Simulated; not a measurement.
Crystal: TlCl.

```xyz
2
Lattice="0.0000 3.2196 3.2196 3.2196 0.0000 3.2196 3.2196 3.2196 0.0000" Properties=species:S:1:pos:R:3 pbc="T T T"
Tl    0.0000    0.0000    0.0000
Cl    3.2196    3.2196    3.2196
```

The cell comes from a database or a generator and needn't be the stable form of this composition.

| Property | Result |
| --- | --- |
| Program | unnamed code |
| Task | single point |
| Functional | PBE |
| Potentials or basis | built-in PAW |
| Cutoff | 420 eV (not typed: the program's choice for these potentials) |
| k mesh | 7 × 7 × 7 |
| Occupations | fermi-dirac, width 0.05 eV |
| Spin | no spin polarisation |

On this cell: pressure 0.9 GPa; largest force zero by symmetry; band gap on the k mesh 2.72 eV, direct.

The same run follows on a disturbed copy (atoms moved at random, drawn with an rms of 0.05 Å):

```
Tl Cl
1.0
     0.00000    3.21955    3.21955
     3.21955    0.00000    3.21955
     3.21955    3.21955    0.00000
Tl Cl
1 1
Direct
  0.99867 0.00773 0.98761
  0.50642 0.50327 0.49415
```

Problem. What changes?

Solution. The energy moves by +0.3 meV/atom; pressure 0.9 GPa; largest force 0.029 eV/Å; band gap on the k mesh 2.72 eV, direct.

Forces in eV/Å, atoms in the order of the input:
```
Tl   0.004  0.028  0.006
Cl  -0.004 -0.028 -0.006
```

Caveats: odd divisions of the mesh miss points on the zone boundary, where band edges often lie, so the gap on the mesh can be too wide; spin-orbit coupling is left out, which as a rule narrows the gap of such compounds by several tenths of an eV.

A k mesh can miss the band edges.

Cost: of two timed runs behind this (PBE single point; inputs of 2 atoms), the shorter needed 0.71 s of wall time and the longer 9.9 s, on 2 threads of Arm Neoverse V1. Launch command: `dft run input.yaml --threads 2 --pin off --max-ram 5120MiB --backend cpu --events-out ev --progress --plain --runs-dir out`. The hosts were shared with other jobs. The program was a development build.
